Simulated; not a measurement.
Geometry optimisation: input, command and trajectory.

```yaml
crystal:
  lattice:
    - [1.4986660844, 0.8652552672, 5.2313081032]
    - [-1.4986660844, 0.8652552672, 5.2313081032]
    - [0.0, -1.7305105345, 5.2313081032]
  atoms:
    - { symbol: Na, position: [0.5, 0.5, 0.5] }
    - { symbol: Ni, position: [0.0, 0.0, 0.0], spin: 1.53 }
    - { symbol: O, position: [0.266710913, 0.266710913, 0.266710913], spin: -0.23 }
    - { symbol: O, position: [0.733289087, 0.733289087, 0.733289087], spin: -0.23 }
basis:
  ecutwfc: 420
kpoints:
  mp_grid: { grid: [12, 12, 12] }
hamiltonian:
  xc: pbe
  dispersion: d3bj
  hubbard: { sites: [{ species: Ni, l: d, u_eff: 6.2 }] }
scf:
  occupations: { method: gaussian, width: 0.1 }
output:
  forces: true
  stress: true
  eigenvalues: true
  populations: true
magnetization:
  spin_polarized: true
relax:
  adjacent_minimum: "off"
  f_tol: 0.02
  max_steps: 70
  cell: { stress_tol: 0.1 }
```

```bash
dft run input.yaml --threads 2 --pin off --max-ram 5120MiB --backend cpu --events-out ev --progress --plain --runs-dir out
```

Method: DFT PBE+U+D3(BJ), scalar-relativistic, plane waves, PAW.

Of 4 frames 4 are shown, positions in Å and forces in eV/Å; the SCF threshold varies from step to step. Steps run on the plane waves of an earlier cell, with a Pulay correction in the pressure. The basis is chosen afresh for the last frame, the zero of the energies, and can be on the way; energy and pressure step there, also at an unchanged geometry.

```xyz
4
Lattice="1.4987 0.8653 5.2313 -1.4987 0.8653 5.2313 0.0000 -1.7305 5.2313" Properties=species:S:1:pos:R:3:forces:R:3 pbc="T T T" step=1 free_energy_over_end_meV_per_atom=0.07 pressure_GPa=0.33
Na    0.0000    0.0000    7.8470    0.0000    0.0000    0.0000
Ni    0.0000    0.0000    0.0000    0.0000    0.0000    0.0000
O     0.0000    0.0000    4.1857    0.0000    0.0000    0.0080
O     0.0000    0.0000   11.5082    0.0000    0.0000   -0.0080
4
Lattice="1.4980 0.8649 5.2438 -1.4980 0.8649 5.2438 0.0000 -1.7298 5.2438" Properties=species:S:1:pos:R:3:forces:R:3 pbc="T T T" step=2 free_energy_over_end_meV_per_atom=0.07 pressure_GPa=0.19
Na    0.0000    0.0000    7.8658    0.0000    0.0000    0.0000
Ni    0.0000    0.0000    0.0000    0.0000    0.0000    0.0000
O     0.0000    0.0000    4.1965    0.0000    0.0000    0.0070
O     0.0000    0.0000   11.5350    0.0000    0.0000   -0.0070
4
Lattice="1.4983 0.8651 5.2507 -1.4983 0.8651 5.2507 0.0000 -1.7301 5.2507" Properties=species:S:1:pos:R:3:forces:R:3 pbc="T T T" step=3 free_energy_over_end_meV_per_atom=0.13 pressure_GPa=0.02
Na    0.0000    0.0000    7.8760    0.0000    0.0000    0.0000
Ni    0.0000    0.0000    0.0000    0.0000    0.0000    0.0000
O     0.0000    0.0000    4.2032    0.0000    0.0000   -0.0020
O     0.0000    0.0000   11.5488    0.0000    0.0000    0.0020
4
Lattice="1.4983 0.8651 5.2507 -1.4983 0.8651 5.2507 0.0000 -1.7301 5.2507" Properties=species:S:1:pos:R:3:forces:R:3 pbc="T T T" step=4 free_energy_over_end_meV_per_atom=0.00 pressure_GPa=0.04
Na    0.0000    0.0000    7.8760    0.0000    0.0000    0.0000
Ni    0.0000    0.0000    0.0000    0.0000    0.0000    0.0000
O     0.0000    0.0000    4.2032    0.0000    0.0000   -0.0020
O     0.0000    0.0000   11.5488    0.0000    0.0000    0.0020
```

It took 63 s on 2 threads of Arm Neoverse V1, on a shared host, peak memory 0.74 GiB.

The state reached may not be the lowest one. The cell holds one magnetic atom, so it can only be ferromagnetic; an antiferromagnetic order may lie lower.